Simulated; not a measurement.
The system is ThH2.

```xyz
3
Lattice="-2.0500 2.0500 2.5150 2.0500 -2.0500 2.5150 2.0500 2.0500 -2.5150" Properties=species:S:1:pos:R:3 pbc="T T T"
Th    0.0000    0.0000    0.0000
H     2.0500    0.0000    1.2575
H     0.0000    2.0500    1.2575
```

Program: an electronic-structure code. Alike in all runs: task band structure; potentials or basis built-in PAW; cell as given; smearing fermi-dirac 0.05 eV. Hardware: 2 threads of Arm Neoverse V1, on a shared host.

Order these runs on this cell by their wall time, lowest first.
A. level PBE; spin SOC, no magnetisation; k mesh 7 × 7 × 7; cutoff (eV) 420
B. level PBEsol; spin off; k mesh 9 × 9 × 9; cutoff (eV) 420
C. level r2SCAN; spin off; k mesh 9 × 9 × 9; cutoff (eV) 500

B (2.5 s), C (6 s), A (14 s).

Caveats: the magnetic or orbital state may not be the lowest (some runs).
